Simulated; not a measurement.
## NbRh: the effect of functional

NbRh:

```xyz
2
Lattice="2.8794 0.0000 0.0000 0.0000 2.8794 0.0000 0.0000 0.0000 3.8591" Properties=species:S:1:pos:R:3 pbc="T T T"
Rh    1.4397    1.4397    1.9296
Nb    0.0000    0.0000    0.0000
```

The cell isn't the ideal one: volume scaled by 1.04.

Alike in all runs:

| Item | Value |
| --- | --- |
| Program | unnamed code |
| Task | single point |
| Potentials or basis | all-electron LAPW, scalar-relativistic |
| Cutoff | 240 eV (chosen from the basis error) |
| Basis error allowed | 0.001 eV/atom |
| k mesh | 9 × 9 × 7 |
| Occupations | fermi-dirac, width 0.05 eV |
| Spin | no spin polarisation |

```tsv
functional	pressure (GPa)
LDA	-14.3
PBEsol	-9.6
r2SCAN	?
```

Task: What does the run with functional r2SCAN give?

Result: Pressure -5.4 GPa.

Timing: 3 timed runs behind this (inputs of 2 atoms) needed 16 to 22 s of wall time each, on one thread of AMD EPYC 7R43 (Zen 3). The hosts were shared, and the program was a development build.
